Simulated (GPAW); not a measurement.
Runs of GPAW 26.7.0 on TiSeS. The structure is trigonal, space group P3m1 (No. 156). The conventional cell has a = 3.488 Å, b = 3.488 Å, c = 6.182 Å, α = 90.00°, β = 90.00°, γ = 120.00°. Se (site symmetry 3m) is surrounded by 3 Ti at 2.57 Å. Around Ti (site symmetry 3m) lie 3 S at 2.41 Å and 3 Se at 2.57 Å. S (site symmetry 3m) is surrounded by 3 Ti at 2.41 Å. The cell comes from a database or a generator and needn't be the stable form of this composition.

```csv
task,level,potentials or basis,k mesh,band path,band points,pressure (GPa),V0 of scaled cells (Å³/atom),B0 (GPa),largest force (eV/Å)
band structure,r2SCAN,"GPAW PAW data sets (gpaw-data 1.2.1), pw",7 × 7 × 4,"GMKGALHA,LM,KH",80,0.0,-,-,(b)
equation of state,LDA,"the program's PAW data sets (release 1.2.1) made for this functional, pw",7 × 7 × 4,-,-,-,20.50,97,-
band structure,LDA,"the program's PAW data sets (release 1.2.1) made for this functional, pw",7 × 7 × 4,"GMKGALHA,LM,KH",80,-5.2,-,-,(a)
single point,PBEsol,"PAW data sets generated in the run's folder for this functional, pw",9 × 9 × 5,-,-,-2.7,-,-,0.14
band structure,PBEsol,"PAW data sets generated in the run's folder for this functional, pw",7 × 7 × 4,"GMKGALHA,LM,KH",80,(c),-,-,0.15
equation of state,PBEsol,"PAW data sets generated in the run's folder for this functional, pw",9 × 9 × 5,-,-,-,21.10,90,-
```

Alike in all rows: no spin polarisation; cell as given; cutoff (eV) 600; smearing fermi-dirac 0.05 eV.

Fill in the values left out.

(a) 0.26; (b) 0.06; (c) -2.8.

Caveats: this functional lacks dispersion, which binds the layers, so the pressure and a relaxed spacing across them are unreliable (some runs); the cell was scaled at fixed shape and fractional positions, which overstates the stiffness of a crystal with free parameters, most of all of layers and chains (some runs); the PAW data sets were made with another functional, which shifts forces and pressure a little (some runs).

Not every run made on this cell is shown here.

Wall-clock times with 3 atoms in the input: PBEsol single point, 40 s; LDA band structure, 1.9 min; PBEsol band structure, 2 min; r2SCAN band structure, 2.8 min; PBEsol equation of state, 4.3 min; LDA equation of state, 4.8 min. They ran on one thread of Arm Neoverse N1 or Arm Neoverse V2. Each time covers all that its run computed. The hosts were shared, so the times are rough.
